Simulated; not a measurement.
# Epitaxial strain in Pt: moduli and critical thickness

Computed with an electronic-structure code, DFT PBEsol, scalar-relativistic, plane waves, PAW. Settings: 420 eV cutoff, 18×18×14 k-mesh, Gaussian smearing of 0.10 eV, no spin polarisation.

Starting point, cell and atoms relaxed:

```
CELL_PARAMETERS angstrom
1.95903 1.95903 0.00000
-1.95903 1.95903 0.00000
0.00000 0.00000 3.91806
ATOMIC_POSITIONS crystal
Pt 0.00000 0.00000 0.00000
Pt 0.50000 0.50000 0.50000
```

The a-b plane is strained alike in both directions, as on a substrate, while c and the atoms relax within the symmetry that the strain leaves. Stress is positive in compression; energies are free energies at the smearing used, per atom. In a metal the modulus and the response of c depend on the k mesh and the smearing, and in simple metals such as Al they can be off by tens of per cent.

Spin–orbit coupling is left out, which can shift energies with elements as heavy as these.

| strain (%) | c (Å) | σ in plane (GPa) | ΔE (meV/atom) |
| --- | --- | --- | --- |
| -3.0 | 4.0822 | 10.16 | 26.40 |
| -2.0 | 4.0273 | 6.20 | 10.95 |
| -1.0 | 3.9731 | 2.78 | 2.55 |
| +0.0 | 3.9181 | 0.01 | 0.00 |
| +1.0 | 3.8609 | -2.16 | 2.03 |
| +2.0 | 3.8045 | -3.98 | 7.83 |
| +3.0 | 3.7460 | -5.21 | 16.45 |

**Question.** Get the biaxial modulus twice, from the stresses and from the energies of the innermost pair.

**Answer.** From stress: M = −Δσ/Δε = (2.78 − (-2.16)) / 0.020 = 247 GPa. Two in-plane directions each store σε/2, so the energy density is Mε²: M = (mean ΔE)/(V ε²) = 2.29 meV / (15.037 Å³ × 0.010²) × 0.16022 GPa Å³/meV = 244 GPa. The two agree.

**Question.** How well does Mε², with M from the stresses, predict the outermost points?

**Answer.** 20.9 meV predicted against 26.4 computed at -3.0 %; 20.9 meV predicted against 16.4 computed at +3.0 %. Compression costs more than stretching, the usual sign of bonds that stiffen as they shorten.

**Question.** How does c respond, and up to what thickness can a film with 1 % or 2 % misfit stay coherent on a thick substrate?

**Answer.** c answers with ε_c = −1.43 ε. In an isotropic solid that ratio is 2ν/(1 − ν), so ν = r/(2 + r) = 0.42. A film of thickness h stores Mε²h per area, 24.7 mJ/m² per nm at 1 %. The Matthews–Blakeslee balance for pure edge misfit dislocations, h = b/(8πf(1 + ν)) × (ln(h/b) + 1), with b taken as the in-plane vector a = 2.77 Å, solved by iteration, gives 2.5 nm at f = 1 % and 0.8 nm at 2 %. This is an isotropic estimate in which the moduli cancel; the real Burgers vector, glide system, anisotropy and slow kinetics can shift it by a factor of a few, mostly upward.

Wall-clock times with 2 atoms in the input, where recorded: PBEsol single point, 13 s on one thread of Intel Xeon Platinum 8259CL (Skylake/Cascade Lake); PBEsol cell relaxation (6 runs), 67 to 91 s each on one thread of Arm Neoverse V1. Launch command: `dft run input.yaml --threads 1 --pin off --max-ram 2560MiB --backend cpu --events-out ev --progress --plain --runs-dir out`. This isn't a like-for-like benchmark. The hosts were shared, so the times are rough. The program was a development build.
